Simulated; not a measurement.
**Run on GdCu (Pm-3m) — anisotropy by the force theorem**

The calculation used DFT, PBE, all-electron PAW with datasets made for the crystal, scalar-relativistic.

Command: `dft run input.yaml --threads 2 --pin off --max-ram 4096MiB --backend cpu --events-out ev --progress --plain --runs-dir out`

```yaml
crystal:
  lattice:
    - [3.502, 0.0, 0.0]
    - [0.0, 3.502, 0.0]
    - [0.0, 0.0, 3.502]
  atoms:
    - { symbol: Gd, position: [0.5, 0.5, 0.5], spin: 7.0 }
    - { symbol: Cu, position: [0.0, 0.0, 0.0] }
magnetization:
  spin_polarized: true
kpoints:
  mp_grid: { grid: [10, 10, 10] }
scf:
  occupations: { method: fermi_dirac, width: 0.05 }
hamiltonian:
  xc: pbe
  pseudopotentials: { kind: all_electron, datasets: crystal }
output:
  eigenvalues: false
  eigenstates:
    nscf_kmesh: { grid: [15, 15, 15] }
    top_band: c36
    magnetocrystalline_anisotropy:
      directions:
        - [0.0, 0.0, 1.0]
        - [0.57735027, 0.57735027, 0.57735027]
        - [0.70710678, 0.70710678, 0.0]
```

The program prints:

```
settings of this run that can trade accuracy for cost: output.eigenvalues: false. Do not mix this run's numbers with those of runs without the same settings; the input reference describes each key
hamiltonian.pseudopotentials.datasets: crystal makes datasets for this crystal and solves the spheres of its atoms anew in each pass: cutoff 310.0 eV, the density's 1240.0 eV; for an error of 0.50 meV an atom under PBE, 1.0 meV for the cell; an energy difference from a run of another recipe may be off by several times the error for the cell, under r2SCAN by more, where some 0.1 meV an atom stays a …
band count auto-derived: 24 (N_el = 29.0; filled up to band 15; 22 by the electrons, moments and atoms)
Engine: dft
Pseudopotentials: kind: all_electron
Pseudopotential: Gd, paw, valence charge 18, recommended cutoff 310 eV (normal), crystal/all_electron/pbe/scalar/gaussian/Gd, Koelling and Harmon's equation, gaussian nucleus
Pseudopotential: Cu, paw, valence charge 11, recommended cutoff 310 eV (normal), crystal/all_electron/pbe/scalar/gaussian/Cu, Koelling and Harmon's equation, gaussian nucleus
Functional definition: PBE
  parameter kappa = 0.804
  parameter beta = 0.06672455060314922
  exchange = pbe_x(kappa = kappa, mu = beta*pi^2/3)
  correlation = pbe_c(beta = beta)
a search for the magnetic state begins, with frozen cores and fixed partial waves. It gives no result and prints no iterations
the search for the magnetic state of this step took 14 SCF iterations with frozen cores. It stayed in its first state, in which the spheres begin
Crystal: 2 atoms, lattice volume = 42.949 Å³
Basis set: ecut = 310 eV, 515 PW (Γ), exchange–correlation on 48×48×48 points (8 copies of the dense FFT grid, shifted against one another)
Bands: 24, of which v1, the nominal top of the filled ones, is band 15 counted from 1 (14 counted from 0)
Symmetry: 48 space group operations
Space group: Pm-3m (ITA 221), of the structure as read, at distance tolerance 3.5e-5 Å
Magnetic group: BNS 221.92 (UNI 1594), of the structure as read, at distance tolerance 3.5e-5 Å
k-points: 56 of 1000
Non-local potential: Gd, projectors of the file, l = 0: 2, l = 1: 2, l = 2: 1, l = 3: 2
Non-local potential: Cu, projectors of the file, l = 0: 1, l = 1: 1, l = 2: 2
PAW form: soft (Blöchl's): semilocal exchange-correlation on the pseudo side does not see the compensation charge
PAW one-centre angular grid: Gd, 590 points (default); XC on its mesh's 1837 points in the sphere
PAW one-centre angular grid: Cu, 590 points (default); XC on its mesh's 1925 points in the sphere
Initial density: read from a saved state, or passed on in memory by an earlier SCF of this step, an earlier step, the calling program or the single point that the run made first
Starting moments: Σ|m| = 7 μB on 1 of 2 sites; this step starts from the density that it was given
Initial wavefunctions: pseudopotential atomic-orbital guess
Functional: x = pbe(κ = 0.804, μ = 0.2195149727645171), c = pbe(β = 0.06672455060314922)
iter 1 solved again at ethr=3.78e-4 eV; its pass at ethr=1.00e-1 eV (dr2=1.10e-1 eV) is discarded
SCF iter   1: F=—  HF=-351728.041012 eV  |F-HF|=—  |Δ(HF+E_count)|=         —  Δρ=1.12e-2 (↑1.09e-2 ↓1.12e-2)  dr2=1.16e-1  dr2_m=3.14e-3  M=7.138 μB ∫|m|=7.139 μB  β_m=0.30  ethr=3.78e-4  ⟨swp⟩=3.7  Hψ=14763  notcnv=1
preconditioner: auto → Kerker (q_TF=auto, 2.555 Å⁻¹)  [metal: Δε(μ)=0.022 eV  Ē_g=10.172 eV  σ=0.050 eV  W_gap=0.11  n_scr=18 (ndim 8)  ℏωp=29.4 eV  f_vac=0.000  D(μ)=2.09/eV (n_scr^D=18)]
spin=Collinear: Kerker preconditioning applied to the charge; magnetization (m = ρ↑ − ρ↓) channel mixes plain (no charge-response kernel on spin).
SCF iter   2: F=—  HF=-351728.026922 eV  |F-HF|=—  |Δ(HF+E_count)|=   1.41e-2  Δρ=8.71e-3 (↑8.71e-3 ↓8.40e-3)  dr2=7.23e-2  dr2_m=2.40e-4  M=7.165 μB ∫|m|=7.165 μB  β_m=0.56  ethr=3.78e-4  ⟨swp⟩=2.1  Hψ=4972  notcnv=0  defer=1
SCF iter   3: F=—  HF=-351728.010607 eV  |F-HF|=—  |Δ(HF+E_count)|=   1.63e-2  Δρ=4.03e-3 (↑2.15e-3 ↓4.03e-3)  dr2=1.10e-2  dr2_m=1.30e-3  M=7.130 μB ∫|m|=7.130 μB  β_m=0.49  ethr=2.49e-4  ⟨swp⟩=2.9  Hψ=5377  notcnv=0  defer=1
iter 4 solved again at ethr=3.26e-6 eV; its pass at ethr=3.80e-5 eV (dr2=9.46e-4 eV) is discarded
SCF iter   4: F=—  HF=-351728.001489 eV  |F-HF|=—  |Δ(HF+E_count)|=   9.12e-3  Δρ=9.33e-4 (↑3.75e-4 ↓9.33e-4)  dr2=9.70e-4  dr2_m=3.46e-5  M=7.162 μB ∫|m|=7.162 μB  β_m=0.75  ethr=3.26e-6  ⟨swp⟩=2.0  Hψ=11139  notcnv=0
SCF iter   5: F=—  HF=-351728.005337 eV  |F-HF|=—  |Δ(HF+E_count)|=   3.85e-3  Δρ=1.68e-3 (↑1.45e-3 ↓1.68e-3)  dr2=5.16e-3  dr2_m=3.75e-5  M=7.153 μB ∫|m|=7.153 μB  β_m=0.53  ethr=3.26e-6  ⟨swp⟩=3.6  Hψ=5891  notcnv=0  recentre
SCF iter   6: F=—  HF=-351728.003596 eV  |F-HF|=—  |Δ(HF+E_count)|=   1.74e-3  Δρ=4.01e-4 (↑4.01e-4 ↓3.86e-4)  dr2=2.93e-4  dr2_m=2.22e-7  M=7.158 μB ∫|m|=7.158 μB  β_m=0.65  ethr=3.26e-6  ⟨swp⟩=3.3  Hψ=5253  notcnv=0
SCF iter   7: F=—  HF=-351728.003919 eV  |F-HF|=—  |Δ(HF+E_count)|=   3.23e-4  Δρ=1.64e-4 (↑1.56e-4 ↓1.64e-4)  dr2=3.96e-5  dr2_m=8.46e-7  M=7.157 μB ∫|m|=7.157 μB  β_m=0.79  ethr=1.01e-6  ⟨swp⟩=3.0  Hψ=6029  notcnv=0
SCF iter   8: F=—  HF=-351728.003922 eV  |F-HF|=—  |Δ(HF+E_count)|=   3.40e-6  Δρ=3.08e-5 (↑3.08e-5 ↓3.00e-5)  dr2=1.65e-6  dr2_m=3.00e-9  M=7.157 μB ∫|m|=7.157 μB  β_m=0.87  ethr=1.37e-7  ⟨swp⟩=3.0  Hψ=4714  notcnv=0
SCF iter   9: F=—  HF=-351728.003923 eV  |F-HF|=—  |Δ(HF+E_count)|=   1.73e-7  Δρ=1.44e-5 (↑4.68e-6 ↓1.44e-5)  dr2=1.27e-7  dr2_m=1.21e-8  M=7.157 μB ∫|m|=7.157 μB  β_m=0.94  ethr=5.69e-9  ⟨swp⟩=3.2  Hψ=5137  notcnv=0
SCF iter  10: F=-351728.003923 eV  HF=-351728.003923 eV  |F-HF|=5.59e-9  |Δ(HF+E_count)|=   2.57e-8  Δρ=2.52e-6 (↑1.35e-6 ↓2.52e-6)  dr2=7.52e-9  dr2_m=2.93e-10  M=7.157 μB ∫|m|=7.157 μB  ethr=4.38e-10  ⟨swp⟩=3.0  Hψ=5058  notcnv=0
SCF 1 converged in 10 iterations: F = -351728.003923 eV  dr2 = 7.52e-9
  greatest PAW one-centre occupation: 0.996 electrons in one spin orbital (limit 2), on the Gd atom at site 0 (counted from 0), in its partial waves of l = 0
NSCF: frozen V_eff on 120 k-points
Magnetocrystalline anisotropy: 0 of 120 k-points coupled
Magnetocrystalline anisotropy: 64 of 120 k-points coupled
Magnetocrystalline anisotropy: 120 of 120 k-points coupled
WARN: output.eigenstates.magnetocrystalline_anisotropy: its error can be most of it. The directions' energies differ by 7.10e-5 eV, and taking the induced magnetisation to first order in the spin–orbit coupling leaves an estimated error of 1.01e-4 eV. Compare self-consistent runs with magnetization.spin_orbit
SCF converged after 10 iterations
Magnetization: 7.1572 μB (18.0786 up, 10.9214 down)
Absolute magnetization: 7.1573 μB (∫|ρ↑−ρ↓|)
Spin contamination: -0.0575 ħ² per cell (⟨S²⟩ above its minimum at these occupations)
Per-site moments (μB) at R_I (Å): [(6.976917491128246, 1.2510386476719053), (0.021580857841595646, 1.2510386476719053)]
Free energy (F): -351728.003923 eV
Harris-Foulkes:  -351728.003923 eV  (|F-HF|=5.59e-9)
Internal energy: -351727.988138 eV  (E = F + TS)
E sigma→0 (E₀):  -351727.996030 eV
Entropy (-TS):   -0.015785 eV (-7.892 meV/atom)
Past the cutoff: waves up to 1.5 times it would add -0.000300 eV an atom, which no energy here includes
By the cutoff:   a pressure is off by up to 0.017 GPa (6 times that energy over an atom's volume, and 0.004 GPa: a bound that held against runs at twice the plane waves)
Past the cutoffs: a stress includes -0.0001 GPa for waves and charges beyond them
In the spheres:  the bands' charges fall short by 1.1e-6 e at most (sound up to 1e-3)
Fermi energy:    15.615214 eV
--- Per-component energies (eV) ---
  E_band       = 167.649547
  E_kinetic    = 320.256331
  E_local      = -2088.402726  (includes V_loc(G=0)·N_el)
  E_nonlocal   = 25.109133
  E_hartree    = 1042.026908
  E_xc         = -149.430756
  E_vxc        = -191.147942  (∫ρ·V_xc dr)
  E_paw        = -355651.004943  (= ΣΔE_a)
  E_vpaw       = -8004.362014  (= ΣTr[D̂ρ^β])
  E_ewald      = -3248.686711
  E_smearing   = -0.015785  (= −TS)
  E_closure    = 8022.144625  (closes the sum)
  Σ components = -351728.003923   (vs F -351728.003923, Δ=0.00e0)
  The terms above E_closure are by the made datasets' own strengths, without shells solved beside the bands.
--- Band table (eV; the first three rows and the last of 112) ---
  k-point 0 ↑: bands = ["-29.4742", "-6.6884", "-6.6884", "-6.6884", "9.1155", "11.1107", "11.1107", "11.1107", "11.1190", "11.1190", "11.1190", "11.1585", "12.0208", "12.0208", "12.7938", "12.7938", "12.7938", "15.7986", "15.7986", "20.4026", "20.4026"]
  k-point 1 ↑: bands = ["-29.4712", "-6.7407", "-6.6841", "-6.6841", "9.2888", "11.0955", "11.1069", "11.1110", "11.1110", "11.1222", "11.1222", "11.1522", "12.0734", "12.0805", "12.7944", "12.7944", "12.8080", "15.7852", "15.8366", "19.6786", "19.6786"]
  k-point 2 ↑: bands = ["-29.4635", "-6.8750", "-6.6728", "-6.6728", "9.7814", "11.0616", "11.0812", "11.1058", "11.1058", "11.1361", "11.1373", "11.1373", "12.2093", "12.2254", "12.7970", "12.7970", "12.8448", "15.7472", "15.7784", "18.6783", "18.6783"]
  k-point 55 ↓: bands = ["-26.2838", "-4.8580", "-4.8580", "-4.8580", "12.6619", "12.6619", "12.6619", "13.0976", "13.0976", "14.1548", "14.1548", "14.1548", "15.4932", "16.2619", "16.2619", "16.2619", "16.3806", "16.3806", "16.3806", "18.1220", "23.2598"]
settings of this run that can trade accuracy for cost: output.eigenvalues: false. Do not mix this run's numbers with those of runs without the same settings; the input reference describes each key
```

magnetocrystalline_anisotropy.tsv:

```
# direction_x	direction_y	direction_z	energy_mev	energy_tetrahedra_mev	beyond_first_order_mev	atom_0_mev	atom_1_mev	spread_mev	spread_tetrahedra_mev	orbital_0_along_direction_mub	orbital_1_along_direction_mub
# format = dft-magnetocrystalline-anisotropy/3
# nscf_kmesh_grid = 15 15 15
# nscf_kmesh_shift = 0 0 0
# n_bands = 51
# occupation_method = fermi_dirac
# smearing_width_ev = 0.05
# xc_rung = gga
# a1_ang = 3.502 0 0
# a2_ang = 0 3.502 0
# a3_ang = 0 0 3.502
# atom = 0 Gd 0.5 0.5 0.5
# atom = 1 Cu 0 0 0
# kernel_functional = own
# kernel_scale = 1.0247
# goldstone_residual = 0.020169
# bands_end_over_fermi_ev = 37.141
# easy_direction_run = 1
# easy_direction_tetrahedra = 1
0	0	1	0	0	0.097174	0	0	0	0	0.10065	-0.002121
0.57735	0.57735	0.57735	-0.070957	-0.1179	0.10076	-0.13747	0.011042	0.18822	0.4517	0.10219	-0.0023346
0.70711	0.70711	0	-0.051969	-0.08553	0.099869	-0.099625	0.0083056	0.29902	0.70588	0.10175	-0.002284
```

Site moments (μB): Gd1 6.98, Cu2 0.02. Cell moment 7.16 μB.

The spread over coarser sub-meshes exceeds the differences between directions, so this mesh may not resolve the easy direction.

The magnetic group in the log treats spin as a scalar label, without spin–orbit coupling.

Without U a semilocal functional puts the f levels too near the Fermi level, which can change moments and the order of magnetic states; site and cell moments are spin moments. With open f shells a run can end in a state that isn't the lowest. The program couldn't verify every level among the many empty bands that the force theorem sums over. None of this fixes the real material's magnetic order: only patterns that fit the cell were computed, at zero temperature, with a functional that can overstate moments.

It took 72 s on 2 threads of AMD EPYC 7R43 64-Core Processor (Zen 3) (shared host), peak memory 0.96 GiB.
